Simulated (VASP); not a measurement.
Wanted: the native input for a VASP 6.6.1 run.

- Task: single point
- Functional: LDA
- Potentials or basis: VASP PAW LDA potentials, release 64 (Tl_d, Cl)
- Cutoff: 520 eV
- k mesh: 8 × 8 × 8
- Occupations: gaussian, width 0.02 eV
- Spin: no spin polarisation
- Dipole correction: no
- Further INCAR settings: ALGO = Normal; EDIFF = 1e-06; NBANDS = 17

The structure of TlCl lies in POSCAR:

```
TlCl
1.0
    0.0000000000      3.0984315837      3.0984315837
    3.0984315837      0.0000000000      3.0984315837
    3.0984315837      3.0984315837      0.0000000000
Tl Cl
1 1
Direct
    0.0000000000      0.0000000000      0.0000000000
    0.5000000000      0.5000000000      0.5000000000
```

The cell comes from a database or a generator and needn't be the stable form of this composition.

The input as run:

INCAR

```
ALGO     = Normal         # electronic algorithm
EDIFF    = 1E-6           # SCF threshold, eV
ENCUT    = 520            # plane-wave cutoff, eV
ISIF     = 2              # what is computed and relaxed
ISMEAR   = 0              # smearing method
LASPH    = True           # aspherical terms in the spheres
LCHARG   = False          # write CHGCAR
LREAL    = False          # projectors in reciprocal space
LWAVE    = False          # write WAVECAR
NBANDS   = 17             # bands
NELM     = 80             # most SCF steps
PREC     = Accurate       # precision mode
SIGMA    = 0.02           # smearing width, eV
```

KPOINTS

```
k-points
0
Gamma
  8 8 8
```

Potentials or basis: VASP PAW LDA potentials, release 64 (Tl_d, Cl).

Run with:

```bash
$ cat potpaw_LDA.64/Tl_d/POTCAR potpaw_LDA.64/Cl/POTCAR > POTCAR
$ mpirun -np 1 vasp_std > vasp.out
```

Results of the run:

```
Pressure               : 0.0 GPa
Band gap on the k mesh : 1.70 eV, direct
```

Caveat: spin-orbit coupling is left out, which as a rule narrows the gap of such compounds by several tenths of an eV.

Run time: 46 s on 1 thread of AMD EPYC 7R43 64-Core Processor (Zen 3), with other jobs on the host, peak memory 0.14 GiB.
